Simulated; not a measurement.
Runs of the program on CoH. The structure is cubic, space group Fm-3m (No. 225). Conventional cell: a = 3.686 Å, b = 3.686 Å, c = 3.686 Å, α = 90.00°, β = 90.00°, γ = 90.00°. Co (site symmetry m-3m) is surrounded by 6 H at 1.84 Å. Around H (site symmetry m-3m) lie 6 Co at 1.84 Å. The cell comes from a database or a generator and needn't be the stable form of this composition.

| screening (1/Å) | gap on the mesh (eV) | pressure (GPa) | moment (μB) |
| --- | --- | --- | --- |
| 0.15 | none | 14.9 | 1.86 |
| 0.4 | none | 10.6 | 1.72 |
| 0.2 | none | 15.0 | 1.86 |
| 0.6 | none | 7.5 | (a) |
| 0.3 | none | (c) | 1.86 |
| 0.1 | none | (b) | 1.86 |

Alike in all rows: task single point; level HSE06 form with a typed share of exact exchange; potentials or basis built-in PAW; spin collinear, ferromagnetic start; cell as given; k mesh 6 × 6 × 6; cutoff (eV) 420; smearing fermi-dirac 0.05 eV; the mesh is coarse, so values aren't converged.

Task: Estimate the missing entries.

Result: (a) 1.60; (b) 14.8; (c) 15.3.

Caveats: all runs use coarse meshes; the magnetic or orbital state may not be the lowest; the PAW data sets come from PBE, with cores solved anew for the run's functional, which leaves a small shift of forces and pressure; the thresholds are loose for stress.

A gap of «none» marks a metal or a gap under the smearing width.

Run times: 6 timed runs behind this (inputs of 2 atoms) needed 14 to 26 s of wall time each (median 16 s), on 2 threads of Intel Xeon 6975P-C (Granite Rapids). Launch command: `dft run input.yaml --threads 2 --pin off --max-ram 5632MiB --backend cpu --events-out ev --progress --plain --runs-dir out`. The hosts were shared, so the times are rough. The program was a development build.
